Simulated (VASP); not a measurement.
# Band gap for 5 sheets

mBJ (c = 1.0), VASP 6.6.1. ENCUT (eV): 520. Cutoff, mesh and other numerical settings are chosen for each system.

| System | Gap, path and mesh (eV) | Direct gap, path and mesh (eV) | Gap on the mesh (eV) |
|---|---|---|---|
| P | 1.09 | 1.09 | 1.09 |
| WS₂ | 1.91 | 1.91 | 2.22 |
| SnSe₂ | 1.07 | 1.35 | 1.12 |
| Bi₂Se₃ | 1.03 | 1.39 | 1.09 |
| Bi₂Te₃ | 1.12 | 1.40 | 1.16 |

Limits: Spin-orbit coupling is left out, which matters most with heavy elements.

## Input for P

INCAR.step1:
```
PREC = Accurate
ENCUT = 520
EDIFF = 1E-5
ISMEAR = 0
SIGMA = 0.02
LREAL = F
LASPH = T
GGA_COMPAT = F
ALGO = Normal
NELM = 150
ISIF = 2
LWAVE = T
LCHARG = F
GGA = PE
NBANDS = 18
KPAR = 4
```

INCAR.step2:
```
PREC = Accurate
ENCUT = 520
EDIFF = 1E-6
ISMEAR = 0
SIGMA = 0.02
LREAL = F
LASPH = T
GGA_COMPAT = F
ALGO = Normal
NELM = 300
ISIF = 0
LWAVE = F
LCHARG = F
ISTART = 1
METAGGA = MBJ
CMBJ = 1.0
NBANDS = 18
LMIXTAU = T
KPAR = 4
```

KPOINTS:
```
k-points
0
Gamma
  5 7 1
```

KPOINTS_OPT:
```
path GXSYGZURTZ,YT,UX,SR
10
line-mode
reciprocal
 0.0000000000  0.0000000000  0.0000000000  G
 0.0000000000 -0.5000000000  0.0000000000  X

 0.0000000000 -0.5000000000  0.0000000000  X
-0.5000000000 -0.5000000000  0.0000000000  S

-0.5000000000 -0.5000000000  0.0000000000  S
-0.5000000000  0.0000000000  0.0000000000  Y

-0.5000000000  0.0000000000  0.0000000000  Y
 0.0000000000  0.0000000000  0.0000000000  G

 0.0000000000  0.0000000000  0.0000000000  G
[... 12 lines left out ...]
 0.0000000000  0.0000000000 -0.5000000000  Z

-0.5000000000  0.0000000000  0.0000000000  Y
-0.5000000000  0.0000000000 -0.5000000000  T

 0.0000000000 -0.5000000000 -0.5000000000  U
 0.0000000000 -0.5000000000  0.0000000000  X

-0.5000000000 -0.5000000000  0.0000000000  S
-0.5000000000 -0.5000000000 -0.5000000000  R
```

POSCAR:
```
P
1.0
    4.5436355900      0.0000000000      0.0000000000
    0.0000000000     -3.2954862482      0.0000000000
    0.0000000000      0.0000000000    -18.0954456430
P
4
Direct
    0.0000000000      0.0000000000      0.4421001924
    0.1776303400      0.0000000000      0.5578998076
    0.6776303400      0.5000000000      0.4421001924
    0.5000000000      0.5000000000      0.5578998076
```

Commands (each step's output is kept before the next begins):
```
cat potpaw_PBE.64/P/POTCAR > POTCAR
cp INCAR.step1 INCAR
mpirun -np 4 vasp_std > vasp.out
cp INCAR.step2 INCAR
mpirun -np 4 vasp_std > vasp.out
```

Time and hardware: 5 timed runs behind this (inputs of 3 to 5 atoms) took 2.7 to 19 min of wall time each (median 6.5 min), on 4 MPI ranks of various AMD EPYC and Intel Xeon processors. The hosts were shared, so the times are rough.
